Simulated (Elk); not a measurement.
# V L2,3-edge absorption of VIr

```
CELL_PARAMETERS angstrom
2.76974 0.00000 0.00000
0.00000 2.76974 0.00000
0.00000 0.00000 3.65100
ATOMIC_POSITIONS crystal
V 0.50000 0.50000 0.50000
Ir 0.00000 0.00000 0.00000
```

Atoms are numbered in the order listed.

The cell comes from COD entry 1537698, which wasn't checked; take it as a given geometry.

Method: DFT, PBE, all-electron APW+lo, Dirac cores, scalar-relativistic bands with second-variational spin-orbit coupling (Elk 11.2.3 with local patches).

Numerical set-up: a Γ-centred 10×10×8 k mesh, Fermi–Dirac smearing of 0.272 eV, R·Kmax = 8 on the mean sphere radius, lmax = 10, spin-polarised from start moments V1 up (the moments died away, and the run ended non-magnetic); no run of a second program bears this one out, and levels, gaps and moments can depend on Elk's basis and start; Elk's second-variational spin–orbit coupling lacks p1/2 local orbitals, so p splittings of heavy atoms come out low, by 10 to 20 %.

The V 2p shell is put among the bands by a local orbital, and Im ε is summed over dipole transitions between independent particles: no core hole and no many-body shifts, Lorentzian width 0.27 eV, then smoothed by a Gaussian of σ = 0.45 eV. The mean is that of the xx, yy and zz components. Energies count from the threshold (the core level to the lowest empty state), 495 eV on the Kohn–Sham scale; measured edges lie higher. Transitions from the deeper spin–orbit partner start 7.0 eV higher, and overlap the range shown. Heights depend on the basis, and the smearing of the occupations adds weight just under the threshold. Peak positions grow less certain, by 1 to 2 eV, past some 12 eV over an onset, and fine ripples come from the finite k mesh.

Intensity scaled to 100 at the maximum of the mean:

```tsv
E − threshold (eV)	mean	E ∥ x	E ∥ y	E ∥ z
-1.5	5	5	5	5
-0.9	11	12	12	11
-0.3	25	25	25	24
0.2	47	47	47	48
0.8	76	73	73	82
1.4	97	94	94	104
1.9	98	97	97	99
2.5	77	78	78	74
3.1	47	48	48	45
3.7	30	30	30	29
4.2	23	23	23	23
4.8	19	19	19	19
5.4	17	17	17	16
5.9	16	16	16	16
6.5	19	19	19	20
7.1	28	27	27	29
7.7	41	39	39	44
8.2	52	50	50	55
8.8	55	54	54	56
9.4	52	52	52	52
9.9	38	39	39	37
10.5	26	27	27	23
11.1	21	22	22	18
11.7	19	20	20	17
12.2	18	19	19	16
12.8	17	17	17	16
13.4	17	16	16	17
14.0	17	16	16	18
14.5	16	16	16	18
15.1	16	15	15	17
15.7	17	16	16	18
16.2	17	16	16	17
16.8	15	15	15	15
17.4	13	13	13	12
18.0	11	12	12	10
```

Question: List the distinct peaks of the mean spectrum (prominence of 5 units or more within this range), on the full energy grid.

Answer: 1.7 eV (100), 8.9 eV (55).

Timing: the Elk run behind this (2 atoms in its input) needed 37 min of wall time on one thread (processor not recorded). Launch command: `OMP_NUM_THREADS=1 elk`.
